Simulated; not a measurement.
NiSe (Sederholmite):

```
CELL_PARAMETERS angstrom
3.66130 0.00000 0.00000
-1.83065 3.17078 0.00000
0.00000 0.00000 5.35620
ATOMIC_POSITIONS crystal
Se 0.66667 0.33333 0.75000
Se 0.33333 0.66667 0.25000
Ni 0.00000 0.00000 0.50000
Ni 0.00000 0.00000 0.00000
```

Base run:

- Program: an electronic-structure code
- Functional: PBE
- Potentials or basis: built-in PAW
- Cutoff: 420 eV (not typed: the program's choice for these potentials)
- k mesh: 8 × 8 × 5
- Occupations: fermi-dirac, width 0.05 eV
- Spin: collinear spin, ferromagnetic start
- Starting moments: [0.0, 0.0, 1.0, 1.0] μB

Its results: band gap on the k mesh none (metal or under the smearing width); pressure -0.2 GPa; net moment 0.00 μB per cell.

Task: The run is repeated on the same cell with these changes: functional from PBE to LDA. What comes out?

Result: Band gap on the k mesh none (metal or under the smearing width); pressure -10.0 GPa; net moment 0.00 μB per cell.

LDA binds more tightly than PBE, so the same cell stands under less pressure.

Caveats: the starting moments weren't kept; the PAW data sets come from PBE, with cores solved anew for the run's functional, which leaves a small shift of forces and pressure (some runs).

Timing: of two timed runs behind this (inputs of 4 atoms), the shorter took 26 s of wall time and the longer 36 s, on 2 threads of Intel Xeon at 2.5 GHz (Skylake/Cascade Lake). For example: LDA band structure, 36 s. The hosts were shared, and the program was a development build.
